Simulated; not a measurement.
## Property card for AlGaN₂

All numbers below come from an electronic-structure code, DFT LDA, scalar-relativistic, plane waves, PAW.

Settings: cutoff 420 eV, Γ-centred mesh 12×12×6 on the computed 4-atom cell, Gaussian smearing of 0.02 eV; no spin polarisation.

The structure is relaxed at this level of theory with its symmetry kept. Whether it is the stable form of this composition wasn't checked.

It takes space group P3m1 (No. 156, trigonal). The conventional cell has a = 3.119 Å, b = 3.119 Å, c = 5.052 Å, α = 90.00°, β = 90.00°, γ = 120.00°. Al (site symmetry 3m) has 4 N at 1.88 to 1.89 Å as nearest neighbours. Ga (site symmetry 3m) has 4 N at 1.92 to 1.94 Å as nearest neighbours. N (site symmetry 3m) has 3 Al at 1.89 Å and 1 Ga at 1.94 Å as nearest neighbours. N (site symmetry 3m) has 1 Al at 1.88 Å and 3 Ga at 1.92 Å as nearest neighbours.

```json
{"Volume per atom": "10.64 Å³", "Formation energy from the elements' standard states (uncorrected)": "-1.227 eV/atom", "Kohn–Sham band gap": "3.09 eV, direct at Γ", "Löwdin character of the top 1 eV of the valence band": "N 2p 89 %", "Löwdin character of the lowest 1 eV of the conduction band": "N 2s 40 %, Ga 4s 24 %, N 2p 13 %, Al 3s 8 %, unprojected 5 %", "Electron masses at the edge by Cartesian direction of the standard setting (m_e; degenerate bands sorted by energy; no spin-orbit coupling)": "x: 0.25; y: 0.25; z: 0.25", "Hole masses at the edge by Cartesian direction of the standard setting (m_e; degenerate bands sorted by energy; no spin-orbit coupling)": "x: 2.1, 0.27; y: 2.1, 0.27; z: 3.4, 3.4", "Bulk modulus": "207 GPa", "Its pressure derivative": "4.1", "Electronic dielectric constant xx, yy, zz of the standard setting (independent particles)": "5.2, 5.2, 5.4", "Bader charges (e)": "Al (1 in the cell) 2.41, Ga (1 in the cell) 1.52, N (1 in the cell) -2.18, N (1 in the cell) -1.74"}
```

Cost: 14 of the runs behind this needed 0.66 s to 7.5 min of wall time each (median 47 s), on 1 to 4 threads of AMD EPYC (Zen 3) or Intel Xeon 6975P-C (Granite Rapids), where recorded. Of these: LDA cell relaxation, 27 s on one thread; LDA fixed-volume relaxation (7 runs), 46 to 65 s each on one thread; LDA single point, 3.1 min on one thread. The times give a sense of scale, and aren't a controlled comparison. Some hosts were shared, and the program was a development build.
